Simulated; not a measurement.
# Sr2SO (P4/mmm), a vibration from a frozen displacement

Theory: DFT LDA, scalar-relativistic, plane waves, PAW. Settings: plane waves to 420 eV, k-mesh 8×8×6 (Γ-centred), Gaussian smearing 0.05 eV. No spin polarisation. Energies are free energies at this smearing, counted from the undisturbed cell; pressure is positive in compression.

The undisturbed cell (as given, not relaxed at this level; it stands at -4.8 GPa, and it needn't be the usual structure):

```xyz
4
Lattice="4.0432 0.0000 0.0000 0.0000 4.0432 0.0000 0.0000 0.0000 5.7180" Properties=species:S:1:pos:R:3 pbc="T T T"
Sr    0.0000    0.0000    0.0000
Sr    2.0216    2.0216    2.8590
S     0.0000    0.0000    2.8590
O     2.0216    2.0216    0.0000
```

Every O atom is moved by x along the Cartesian unit vector (-0.707, -0.707, 0.000); the cell and all other atoms stay fixed. The cell's volume is 93.48 Å³; the moved atoms weigh 15.999 u together and the others 207.300 u. Some rows repeat others by symmetry and weren't run.

```
  x (Å)  ΔE (meV/cell) total force on the moved atoms along the move (eV/Å) pressure (GPa)
-0.2000          -5.25                                               -0.0358         -4.6061
-0.1750          -4.32                                               -0.0382         -4.6482
-0.1500          -3.37                                               -0.0379         -4.6838
-0.1250          -2.45                                               -0.0352         -4.7134
-0.1000          -1.63                                               -0.0304         -4.7372
-0.0750          -0.94                                               -0.0242         -4.7555
-0.0500          -0.43                                               -0.0168         -4.7685
 0.0000           0.00                                                0.0000         -4.7788
 0.0500          -0.43                                                0.0168         -4.7685
 0.0750          -0.94                                                0.0242         -4.7555
 0.1000          -1.63                                                0.0304         -4.7372
 0.1250          -2.45                                                0.0352         -4.7134
 0.1500          -3.37                                                0.0379         -4.6838
 0.1750          -4.32                                                0.0382         -4.6482
 0.2000          -5.25                                                0.0358         -4.6061
```

What frequency belongs to this motion?

The force constant is k = −dF/dx = -0.337 eV/Å², from the parabola through x = -0.0500, 0 and 0.0500. In every cell the moved atoms swing against the rest, so the mass is μ = m₁m₂/(m₁ + m₂) = 14.853 u, and ν̃ = 521.5 cm⁻¹ × √(|k|/μ) = 79i cm⁻¹, at this cell's pressure of -4.8 GPa. The pattern needn't be a normal mode: ν̃² is then a weighted mean of the squared nonzero frequencies at the zone centre of this cell, taken without macroscopic field, so it lies between the lowest and the highest of them, and at least one of them is imaginary.

Where does the displacement stop?

Not within the scan: the energy still falls at its end, so along this line the minimum lies further out.

Run times: 7 of the runs behind this (LDA single point; inputs of 4 atoms) needed 3.8 to 6.9 s of wall time each (median 6.8 s), on one thread (processor not recorded). Launch command: `dft run input.yaml --threads 1 --pin off --max-ram 1228MiB --backend cpu --events-out ev --progress --plain --runs-dir out`. The program was a development build.
